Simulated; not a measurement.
## Structure relaxation of BaSi

Theory: DFT PBE, scalar-relativistic, plane waves, PAW. Cutoff 420 eV, Γ-centred k mesh, Gaussian smearing, no spin polarisation in the final step.

The start is a database structure of BaSi, space group Cmcm (No. 63).

```yaml
crystal:
  lattice:
    - [2.47550, -5.89350, 0.00000]
    - [2.47550, 5.89350, 0.00000]
    - [0.00000, 0.00000, 4.01900]
  atoms:
    - { symbol: Ba, position: [0.14200, 0.85800, 0.25000] }
    - { symbol: Ba, position: [0.85800, 0.14200, 0.75000] }
    - { symbol: Si, position: [0.44200, 0.55800, 0.25000] }
    - { symbol: Si, position: [0.55800, 0.44200, 0.75000] }
```

Steps on the 10×10×12 mesh (4 atoms). 4 of 6 steps are shown, and the free energy counts from the last. Trial steps that were taken back and renewals of the plane-wave basis can be among the rows.

```
step  ΔF (meV/atom) V (Å³/atom) P (GPa) largest force component (eV/Å)
   1           19.5        29.32     2.98                           0.145
   2            2.5        31.39     0.13                           0.261
   3            0.3        31.55    -0.03                           0.055
   6            0.0        31.55     0.01                           0.002
```

A final relaxation ran on a 10×10×12 mesh. The relaxed crystal, Cmcm (No. 63):

```
Ba Si
1.0
     2.51615   -6.05919    0.00000
     2.51615    6.05919    0.00000
     0.00000    0.00000    4.13852
Ba Si
2 2
Direct
  0.13943 0.86057 0.75000
  0.86057 0.13943 0.25000
  0.44223 0.55777 0.75000
  0.55777 0.44223 0.25000
```

| Property | Result |
| --- | --- |
| Volume per atom | 31.55 Å³ |
| Density | 4.35 g/cm³ |
| Energy over the elements | -0.45 eV/atom |
| Gap on the 10×10×12 mesh | 0 eV (a metal) |

Formation energies are uncorrected and refer to the elements' standard structures at the same level.

The final run used a 10×10×12 mesh on its 4-atom cell and 0.10 eV smearing. For metals, differences of a few meV/atom aren't resolved.

Symmetry constrained the relaxation, so the result can be a saddle point.

Cost: 3 runs of about 2.2 core-minutes in all, on Intel Xeon 6975P-C (Granite Rapids) (shared hosts).